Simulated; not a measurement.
PdPt under changes of volume

One of the cells (15.117 Å³/atom); the others are scaled copies at fixed shape and fractional positions:

```
Pt Pd
1.0
     1.38340    0.79871    4.56037
    -1.38340    0.79871    4.56037
     0.00000   -1.59741    4.56037
Pt Pd
1 1
Direct
  0.50000 0.50000 0.50000
  0.00000 0.00000 0.00000
```

The cell comes from a database or a generator and needn't be the stable form of this composition.

- Program: an electronic-structure code
- Functional: PBE
- Potentials or basis: built-in PAW
- Cutoff: 420 eV (not typed: the program's choice for these potentials)
- k mesh: 11 × 11 × 11
- Occupations: fermi-dirac, width 0.05 eV
- Spin: no spin polarisation

| volume (Å³/atom) | energy over the lowest point (meV/atom) | pressure (GPa) |
| --- | --- | --- |
| 14.210 | 72.53 | 21.3 |
| 14.512 | ? | ? |
| 14.814 | 16.20 | 9.3 |
| 15.117 | 3.72 | 4.4 |
| 15.419 | 0.00 | 0.0 |
| 15.721 | 3.94 | -3.8 |
| 16.024 | 14.64 | -7.2 |

Question: What does the run at 14.512 Å³/atom give?

Answer: Energy over the lowest point 38.69 meV/atom; pressure 14.9 GPa.

Worked out: A Birch-Murnaghan fit of order 3 (a polynomial in V^(-2/3)) to the other rows has its minimum at 15.41 Å³/atom with B0 = V·E''(V) = 208 GPa and B' = 5.8 at fixed shape and positions, which overstates the stiffness. It gives 38.67 meV/atom at 14.512 Å³/atom, against the run's 38.69, and -dE/dV = 14.8 GPa, against 14.9.

Energies are extrapolated to zero smearing.

Cost: 7 timed runs behind this (PBE single point; inputs of 2 atoms) took 2.4 to 4.8 s of wall time each (median 3 s), on 2 threads of Intel Xeon at 2.7 GHz. Launch command: `dft run input.yaml --threads 2 --pin off --max-ram 5120MiB --backend cpu --events-out ev --progress --plain --runs-dir out`. The hosts were shared with other jobs. The program was a development build.
